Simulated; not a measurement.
Set up this calculation, as the native input.

```yaml
Task: single point
Functional: PBE
Potentials_or_basis: built-in PAW
Cutoff: "420 eV (not typed: the program's choice for these potentials)"
k_mesh: 8 × 8 × 8
Occupations: gaussian, width 0.021 eV
Spin: no spin polarisation
```

The system is HgSe.

```
CELL_PARAMETERS angstrom
0.00000 2.90461 2.90461
2.90461 0.00000 2.90461
2.90461 2.90461 0.00000
ATOMIC_POSITIONS crystal
Hg 0.00000 0.00000 0.00000
Se 0.50000 0.50000 0.50000
```

Measurements of this composition are mostly on another form, of space group No. 216.

One way to write it, as run:

input.yaml

```yaml
crystal:
  lattice:
    - [0.0, 2.904612, 2.904612]
    - [2.904612, 0.0, 2.904612]
    - [2.904612, 2.904612, 0.0]
  atoms:
    - { symbol: Hg, position: [0.0, 0.0, 0.0] }
    - { symbol: Se, position: [0.5, 0.5, 0.5] }
hamiltonian:
  xc: pbe
  pseudopotentials: { kind: paw }
kpoints:
  mp_grid: { grid: [8, 8, 8] }
scf:
  occupations: { method: gaussian, width: 0.021 }
output:
  forces: true
  stress: true
  eigenvalues: true
```

Potentials or basis: built-in PAW.

The run is started by

```sh
$ dft run input.yaml --threads 2 --pin off --max-ram 5632MiB --backend cpu --events-out ev --progress --plain --runs-dir out
```

It gave:

| Property | Result |
| --- | --- |
| Pressure | -0.4 GPa |
| Band gap on the k mesh | none (metal or under the smearing width) |

Wall time 1.1 s on 2 threads of Arm Neoverse V1 (shared host), peak memory 0.32 GiB.
